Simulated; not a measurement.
# Band table of GaFe3

```
Ga Fe
1.0
     3.70100    0.00000    0.00000
     0.00000    3.70100    0.00000
     0.00000    0.00000    3.70100
Ga Fe
1 3
Cartesian
  0.0000 0.0000 0.0000
  0.0000 1.8505 1.8505
  1.8505 0.0000 1.8505
  1.8505 1.8505 0.0000
```

Atom numbers follow the list: Ga1, Fe2, Fe3, Fe4.

The cell comes from COD entry 1525230, which wasn't checked; take it as a given geometry.

Other magnetic orders may lie lower; this is the state that the run reached.

Method: DFT, PBE, all-electron LAPW, scalar-relativistic.

Numerical set-up: a Γ-centred 9×9×9 k mesh, Fermi–Dirac smearing of 0.03 eV, basis error target 1 meV/atom, spin-polarised from start moments Fe2 3, Fe3 3, Fe4 3 μB, ending with a cell moment of 7.04 μB.

Path points, in fractions of the reciprocal vectors: Γ (0.000, 0.000, 0.000), X (0.000, 0.500, 0.000), M (0.500, 0.500, 0.000), R (0.500, 0.500, 0.500). Levels in eV from the Fermi level, spin up; bands 17 to 45, counted from the lowest band of the run. The gap is zero.

```
# k(1/Å) point b17 b18 b19 b20 b21 b22 b23 b24 b25 b26 b27 b28 b29 b30 b31 b32 b33 b34 b35 b36 b37 b38 b39 b40 b41 b42 b43 b44 b45
0.000 Γ -14.48 -14.48 -14.44 -14.44 -14.44 -10.16 -5.06 -3.78 -3.78 -3.55 -3.55 -3.55 -1.86 -1.86 -1.86 -1.27 -1.27 -0.66 -0.18 -0.18 -0.18 0.39 0.39 0.39 4.95 7.05 7.05 10.70 10.70
0.106 - -14.48 -14.48 -14.44 -14.44 -14.44 -10.12 -5.04 -3.81 -3.75 -3.55 -3.55 -3.54 -1.90 -1.90 -1.87 -1.29 -1.27 -0.68 -0.34 -0.34 -0.18 0.17 0.62 0.62 5.09 7.05 7.24 10.54 10.62
0.212 - -14.48 -14.47 -14.44 -14.44 -14.44 -9.98 -4.99 -3.90 -3.67 -3.54 -3.54 -3.51 -1.98 -1.98 -1.91 -1.37 -1.27 -0.73 -0.60 -0.60 -0.35 -0.18 1.08 1.08 5.34 7.06 7.85 10.16 10.28
0.318 - -14.47 -14.46 -14.44 -14.44 -14.44 -9.77 -4.93 -4.08 -3.54 -3.53 -3.53 -3.47 -2.09 -2.09 -1.96 -1.51 -1.28 -0.90 -0.83 -0.83 -0.82 -0.18 1.62 1.62 5.52 7.06 8.74 9.64 9.64
0.424 - -14.47 -14.45 -14.44 -14.44 -14.44 -9.47 -4.95 -4.29 -3.52 -3.52 -3.41 -3.38 -2.19 -2.19 -2.03 -1.73 -1.31 -1.29 -1.05 -1.05 -0.93 -0.18 2.23 2.23 5.62 7.07 8.84 8.84 8.88
0.531 - -14.47 -14.44 -14.44 -14.44 -14.43 -9.11 -5.26 -4.33 -3.52 -3.52 -3.35 -3.19 -2.25 -2.25 -2.11 -1.95 -1.56 -1.33 -1.25 -1.25 -1.04 -0.18 2.88 2.88 5.67 7.08 7.97 7.97 8.48
0.637 - -14.46 -14.44 -14.44 -14.44 -14.42 -8.70 -5.76 -4.25 -3.53 -3.53 -3.29 -2.99 -2.26 -2.26 -2.18 -2.11 -1.74 -1.42 -1.42 -1.42 -1.12 -0.18 3.57 3.57 5.71 7.09 7.12 7.12 8.13
0.743 - -14.46 -14.44 -14.44 -14.44 -14.41 -8.30 -6.26 -4.16 -3.54 -3.54 -3.24 -2.83 -2.25 -2.25 -2.23 -2.19 -1.85 -1.55 -1.55 -1.52 -1.15 -0.18 4.25 4.25 5.74 6.35 6.35 7.10 7.90
0.849 X -14.46 -14.44 -14.43 -14.43 -14.41 -8.10 -6.49 -4.13 -3.54 -3.54 -3.22 -2.77 -2.25 -2.23 -2.23 -2.21 -1.90 -1.60 -1.60 -1.57 -1.16 -0.18 4.64 4.64 5.74 5.93 5.93 7.10 7.82
0.955 - -14.46 -14.44 -14.44 -14.43 -14.41 -8.07 -6.45 -4.10 -3.57 -3.55 -3.22 -2.77 -2.36 -2.25 -2.23 -2.09 -1.95 -1.60 -1.57 -1.53 -1.16 -0.22 4.08 4.69 5.39 6.00 6.07 7.47 8.19
1.061 - -14.45 -14.44 -14.44 -14.43 -14.41 -7.97 -6.33 -4.04 -3.68 -3.58 -3.19 -2.77 -2.50 -2.24 -2.23 -2.04 -1.98 -1.59 -1.58 -1.41 -1.17 -0.32 3.21 4.41 4.84 6.22 6.34 8.46 8.65
1.167 - -14.45 -14.45 -14.44 -14.43 -14.40 -7.82 -6.14 -3.93 -3.84 -3.63 -3.15 -2.78 -2.63 -2.23 -2.22 -2.11 -1.90 -1.61 -1.59 -1.29 -1.19 -0.48 2.41 3.40 5.09 6.52 6.56 8.95 9.74
1.273 - -14.46 -14.44 -14.44 -14.43 -14.39 -7.62 -5.88 -4.07 -3.80 -3.68 -3.09 -2.81 -2.75 -2.21 -2.20 -2.13 -1.86 -1.66 -1.60 -1.19 -1.19 -0.66 1.74 2.47 5.42 6.70 6.99 9.22 11.07
1.379 - -14.46 -14.44 -14.43 -14.43 -14.39 -7.37 -5.59 -4.35 -3.73 -3.65 -3.03 -2.86 -2.84 -2.19 -2.18 -2.10 -1.86 -1.72 -1.60 -1.21 -1.13 -0.85 1.22 1.68 5.82 6.90 7.51 9.51 10.49
1.485 - -14.47 -14.43 -14.43 -14.43 -14.38 -7.11 -5.30 -4.64 -3.77 -3.51 -2.98 -2.91 -2.91 -2.17 -2.16 -2.05 -1.91 -1.78 -1.61 -1.24 -1.10 -1.01 0.86 1.08 6.27 7.09 8.05 9.71 9.86
1.592 - -14.47 -14.43 -14.43 -14.43 -14.37 -6.90 -5.08 -4.89 -3.80 -3.41 -2.94 -2.94 -2.94 -2.15 -2.15 -2.00 -1.97 -1.84 -1.62 -1.27 -1.12 -1.10 0.66 0.71 6.69 7.24 8.57 9.09 10.26
1.698 M -14.48 -14.43 -14.43 -14.43 -14.37 -6.80 -4.99 -4.99 -3.81 -3.37 -2.95 -2.95 -2.93 -2.14 -2.14 -1.99 -1.99 -1.87 -1.62 -1.29 -1.16 -1.11 0.59 0.59 6.89 7.30 8.82 8.82 10.61
1.848 - -14.47 -14.43 -14.43 -14.43 -14.37 -7.00 -5.00 -4.93 -3.79 -3.44 -2.95 -2.95 -2.92 -2.25 -2.06 -1.99 -1.98 -1.79 -1.62 -1.28 -1.09 -1.08 0.60 0.94 6.47 7.19 8.78 8.92 10.24
1.998 - -14.46 -14.44 -14.43 -14.43 -14.38 -7.51 -4.95 -4.76 -3.75 -3.62 -3.00 -2.97 -2.82 -2.48 -1.98 -1.94 -1.85 -1.64 -1.62 -1.35 -0.93 -0.91 0.63 1.92 5.54 6.92 8.86 9.19 10.08
2.148 - -14.46 -14.44 -14.44 -14.43 -14.40 -8.18 -4.80 -4.51 -3.81 -3.69 -3.13 -2.91 -2.75 -2.61 -2.03 -1.83 -1.68 -1.59 -1.42 -1.40 -0.73 -0.71 0.67 3.32 4.47 6.65 9.08 9.64 10.11
2.298 - -14.46 -14.44 -14.44 -14.44 -14.42 -8.83 -4.70 -4.26 -3.87 -3.65 -3.29 -3.01 -2.74 -2.26 -2.13 -1.73 -1.69 -1.41 -1.31 -1.17 -0.53 -0.53 0.71 3.41 5.00 6.42 9.41 9.89 10.23
2.448 - -14.46 -14.45 -14.44 -14.44 -14.44 -9.39 -4.78 -4.05 -3.77 -3.62 -3.44 -3.23 -2.49 -2.17 -1.78 -1.77 -1.51 -1.37 -1.03 -0.96 -0.38 -0.30 0.73 2.42 6.20 6.83 8.69 9.23 9.80
2.598 - -14.47 -14.46 -14.44 -14.44 -14.44 -9.81 -4.91 -3.90 -3.71 -3.58 -3.53 -3.41 -2.21 -2.08 -1.82 -1.42 -1.32 -1.11 -0.79 -0.74 -0.27 -0.03 0.69 1.54 5.82 7.63 8.10 8.67 10.22
2.748 - -14.48 -14.48 -14.44 -14.44 -14.44 -10.07 -5.02 -3.81 -3.75 -3.56 -3.54 -3.51 -1.96 -1.93 -1.85 -1.31 -1.28 -0.70 -0.51 -0.43 -0.20 0.25 0.55 0.80 5.24 7.16 7.33 10.15 10.56
2.898 Γ -14.48 -14.48 -14.44 -14.44 -14.44 -10.16 -5.06 -3.78 -3.78 -3.55 -3.55 -3.55 -1.86 -1.86 -1.86 -1.27 -1.27 -0.66 -0.18 -0.18 -0.18 0.39 0.39 0.39 4.95 7.05 7.05 10.70 10.70
3.082 - -14.47 -14.47 -14.44 -14.44 -14.44 -10.03 -5.00 -3.78 -3.78 -3.58 -3.51 -3.51 -2.04 -1.89 -1.89 -1.31 -1.31 -0.72 -0.58 -0.58 -0.22 0.33 0.71 0.71 5.41 7.33 7.33 9.91 10.59
3.266 - -14.46 -14.46 -14.44 -14.44 -14.44 -9.64 -4.84 -3.80 -3.80 -3.70 -3.39 -3.39 -2.42 -1.95 -1.95 -1.40 -1.40 -1.14 -1.14 -0.91 -0.30 0.21 1.02 1.02 6.61 8.16 8.16 8.34 9.47
3.449 - -14.45 -14.45 -14.44 -14.43 -14.43 -9.03 -4.69 -3.89 -3.83 -3.83 -3.22 -3.22 -2.69 -2.12 -2.12 -1.56 -1.56 -1.48 -1.48 -1.23 -0.36 0.11 1.13 1.13 6.62 7.88 7.88 8.33 9.46
3.633 - -14.45 -14.45 -14.45 -14.42 -14.42 -8.25 -4.83 -3.83 -3.83 -3.79 -3.04 -3.04 -2.73 -2.41 -2.41 -1.68 -1.68 -1.60 -1.53 -1.53 -0.40 0.03 0.99 0.99 5.05 6.48 6.48 10.30 11.11
3.817 - -14.46 -14.46 -14.45 -14.40 -14.40 -7.48 -4.99 -3.82 -3.82 -3.46 -2.98 -2.98 -2.55 -2.54 -2.54 -1.95 -1.77 -1.77 -1.45 -1.45 -0.43 -0.06 0.62 0.62 3.64 5.44 5.44 9.08 12.50
4.001 - -14.47 -14.47 -14.47 -14.39 -14.39 -7.05 -4.72 -3.84 -3.84 -3.14 -2.92 -2.92 -2.46 -2.46 -2.24 -2.14 -1.83 -1.83 -1.39 -1.39 -0.46 -0.20 0.10 0.10 2.48 4.80 4.80 6.80 14.80
4.185 - -14.47 -14.47 -14.47 -14.38 -14.38 -6.97 -4.18 -3.92 -3.92 -2.74 -2.65 -2.65 -2.42 -2.38 -2.38 -1.85 -1.85 -1.77 -1.50 -1.50 -0.47 -0.34 -0.34 -0.33 1.67 4.48 4.48 5.08 16.64
4.368 R -14.48 -14.48 -14.48 -14.38 -14.38 -6.98 -3.96 -3.96 -3.96 -2.48 -2.48 -2.48 -2.25 -2.25 -2.25 -1.94 -1.94 -1.94 -1.65 -1.65 -0.47 -0.47 -0.47 -0.26 1.35 4.38 4.38 4.38 17.48
4.518 - -14.48 -14.48 -14.47 -14.38 -14.38 -6.97 -4.06 -4.02 -3.89 -2.64 -2.59 -2.58 -2.44 -2.41 -2.34 -1.92 -1.79 -1.77 -1.56 -1.51 -0.48 -0.44 -0.36 -0.29 1.57 4.40 4.54 4.81 16.68
4.669 - -14.47 -14.47 -14.47 -14.39 -14.38 -6.98 -4.36 -4.22 -3.69 -2.99 -2.88 -2.81 -2.46 -2.44 -2.32 -1.99 -1.86 -1.77 -1.37 -1.37 -0.64 -0.50 0.00 0.20 2.03 4.44 5.11 5.90 15.15
4.819 - -14.46 -14.46 -14.46 -14.40 -14.38 -7.06 -4.82 -4.42 -3.40 -3.27 -3.04 -2.91 -2.53 -2.50 -2.40 -2.13 -1.81 -1.75 -1.34 -1.28 -0.89 -0.53 0.61 0.99 2.43 4.54 6.19 7.38 13.38
4.969 - -14.46 -14.46 -14.45 -14.42 -14.39 -7.29 -5.33 -4.42 -3.51 -3.22 -3.07 -2.79 -2.78 -2.63 -2.52 -1.91 -1.87 -1.61 -1.37 -1.25 -1.17 -0.55 1.39 1.95 2.73 4.70 7.71 9.11 11.45
5.119 - -14.45 -14.45 -14.44 -14.43 -14.40 -7.59 -5.80 -4.21 -3.75 -3.36 -3.02 -2.76 -2.70 -2.59 -2.52 -1.94 -1.72 -1.46 -1.44 -1.40 -1.28 -0.53 2.27 3.00 3.05 4.95 9.51 9.62 10.31
5.269 - -14.45 -14.44 -14.44 -14.44 -14.40 -7.86 -6.17 -3.95 -3.90 -3.46 -3.14 -2.75 -2.49 -2.48 -2.38 -2.01 -1.75 -1.61 -1.52 -1.37 -1.24 -0.41 3.22 3.49 4.12 5.31 7.96 8.89 9.96
5.419 - -14.46 -14.44 -14.44 -14.44 -14.41 -8.04 -6.41 -4.08 -3.64 -3.52 -3.21 -2.77 -2.38 -2.31 -2.26 -2.01 -1.98 -1.58 -1.58 -1.50 -1.17 -0.25 4.11 4.14 5.24 5.72 6.55 7.69 8.59
5.569 X -14.46 -14.44 -14.43 -14.43 -14.41 -8.10 -6.49 -4.13 -3.54 -3.54 -3.22 -2.77 -2.25 -2.23 -2.23 -2.21 -1.90 -1.60 -1.60 -1.57 -1.16 -0.18 4.64 4.64 5.74 5.93 5.93 7.10 7.82
6.769 R -14.48 -14.48 -14.48 -14.38 -14.38 -6.98 -3.96 -3.96 -3.96 -2.48 -2.48 -2.48 -2.25 -2.25 -2.25 -1.94 -1.94 -1.94 -1.65 -1.65 -0.47 -0.47 -0.47 -0.26 1.35 4.38 4.38 4.38 17.48
6.875 - -14.48 -14.48 -14.48 -14.38 -14.38 -6.98 -3.99 -3.99 -3.95 -2.55 -2.55 -2.46 -2.39 -2.37 -2.37 -1.97 -1.78 -1.78 -1.65 -1.55 -0.49 -0.42 -0.42 -0.32 1.47 4.46 4.46 4.53 16.80
6.982 - -14.48 -14.47 -14.47 -14.39 -14.38 -6.96 -4.09 -4.09 -3.90 -2.75 -2.75 -2.67 -2.42 -2.41 -2.41 -2.07 -1.64 -1.61 -1.61 -1.40 -0.55 -0.46 -0.27 -0.27 1.82 4.70 4.70 4.96 15.46
7.088 - -14.48 -14.46 -14.46 -14.39 -14.37 -6.93 -4.26 -4.26 -3.83 -2.97 -2.90 -2.90 -2.41 -2.41 -2.35 -2.22 -1.64 -1.56 -1.56 -1.28 -0.65 -0.63 -0.04 -0.04 2.36 5.11 5.11 5.62 13.98
7.194 - -14.48 -14.46 -14.46 -14.40 -14.37 -6.90 -4.47 -4.47 -3.74 -3.25 -2.97 -2.97 -2.40 -2.39 -2.39 -2.25 -1.64 -1.59 -1.59 -1.20 -0.85 -0.75 0.18 0.18 3.07 5.69 5.69 6.44 12.49
7.300 - -14.48 -14.45 -14.45 -14.42 -14.37 -6.87 -4.68 -4.68 -3.63 -3.48 -2.98 -2.98 -2.58 -2.35 -2.35 -2.13 -1.67 -1.67 -1.63 -1.16 -1.02 -0.88 0.37 0.37 3.91 6.44 6.44 7.39 11.05
7.406 - -14.48 -14.44 -14.44 -14.42 -14.37 -6.84 -4.85 -4.85 -3.66 -3.52 -2.97 -2.97 -2.74 -2.29 -2.29 -2.02 -1.79 -1.79 -1.63 -1.17 -1.13 -1.01 0.49 0.49 4.87 7.32 7.32 8.44 9.66
7.512 - -14.48 -14.44 -14.44 -14.43 -14.37 -6.81 -4.96 -4.96 -3.77 -3.42 -2.95 -2.95 -2.87 -2.20 -2.20 -1.92 -1.91 -1.91 -1.62 -1.26 -1.12 -1.11 0.57 0.57 5.92 8.25 8.25 8.35 9.58
7.618 M -14.48 -14.43 -14.43 -14.43 -14.37 -6.80 -4.99 -4.99 -3.81 -3.37 -2.95 -2.95 -2.93 -2.14 -2.14 -1.99 -1.99 -1.87 -1.62 -1.29 -1.16 -1.11 0.59 0.59 6.89 7.30 8.82 8.82 10.61
```

Timing: the run behind this (4 atoms in its input) took 71 s of wall time on one thread (processor not recorded). The program was a development build.
